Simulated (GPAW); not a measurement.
Crystal: TlI.

```
Tl I
1.0
     4.19800    0.00000    0.00000
     0.00000    4.19800    0.00000
     0.00000    0.00000    4.19800
Tl I
1 1
Cartesian
  0.0000 0.0000 0.0000
  2.0990 2.0990 2.0990
```

Base run:

| Item | Value |
| --- | --- |
| Program | GPAW 26.7.0 |
| Functional | PBEsol |
| Potentials or basis | PAW data sets generated in the run's folder for this functional |
| Cutoff | 600 eV |
| Basis | pw |
| k mesh | 6 × 6 × 6 |
| Occupations | fermi-dirac, width 0.05 eV |
| Spin | spin-orbit coupling, no magnetisation |

Its results: band gap on the k mesh 0.44 eV, indirect (least direct gap 1.35 eV); pressure -0.9 GPa.

Task: The run is repeated on the same cell with these changes: spin from spin-orbit coupling, no magnetisation to no spin polarisation; band points from 60 to 100. What comes out?

Result: Band gap on the k mesh 1.49 eV, indirect (least direct gap 1.82 eV); pressure -0.9 GPa.

Caveats: spin-orbit coupling was added after a scalar SCF, so levels and gaps hold it while energy, forces, pressure and moments don't (some runs); this program's spin-orbit splittings come out too wide for heavy elements (some runs); spin-orbit coupling is left out, which as a rule narrows the gap of such compounds by several tenths of an eV (some runs).

Not every run made on this cell is shown here.

Of two timed runs behind this (PBEsol band structure; inputs of 2 atoms), the shorter took 59 s of wall time and the longer 2.6 min, on one thread of Arm Neoverse V1 or Intel Xeon at 2.5 GHz (Skylake/Cascade Lake). The hosts were shared with other jobs.
